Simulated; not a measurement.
# SiS₂: strain energy, fitted

SiS₂, I-42d, a = 5.500 Å, c = 8.608 Å. The structure is a COD entry; whether it is the stable form wasn't checked. The program: PBEsol, PAW, 420 eV, Γ-centred 4×4×4 mesh on 12 atoms, Gaussian smearing 0.02 eV; no spin polarisation. Series: equal strain along all axes, cell held, atoms relaxed; x is the strain in per cent. y is the free energy over the unstrained cell, V0 = 21.701 Å³/atom.

| x (%) | y (meV/atom) |
| --- | --- |
| -4.5 | 41.96 |
| -3.0 | 17.54 |
| -1.5 | 4.14 |
| 0.0 | 0.00 |
| 1.5 | 3.65 |
| 3.0 | 13.91 |
| 4.5 | ? |

Problem. Fit y = c2 x² + c3 x³ to the other rows, turn c2 into a modulus, and predict the missing energy.

Solution. Least squares on the rows shown. y = 1.7524 x² − 0.070486 x³. In eV per unit strain² c2 is 17.52; the stiffness is B for this strain (E = 9/2 B V0 ε², shape held): 2 × 17.52 × 160.2 / (9 × 21.701) = 29 GPa. At x = 4.5 the fit asked for gives 29.06 meV/atom. The run gave 29.83 meV/atom, so the fit is 0.77 meV/atom too low, 1.8 % of the span of the series, against an rms of 0.07 meV/atom on the fitted rows. The row lies outside the fitted range. With a term in x⁴ added, a fit to the same known rows predicts 29.70 meV/atom, so most of the miss is curvature that the known rows already hold.

Time and hardware: 14 of the runs behind this (inputs of 12 atoms) took 9 to 77 s of wall time each (median 49 s), on one thread of Intel Xeon Platinum 8488C (Sapphire Rapids). Among them: PBEsol single point, 9 s; PBEsol relaxation (6 runs), 30 to 43 s each. Each time covers all that its run computed. The hosts were shared, and the program was a development build.
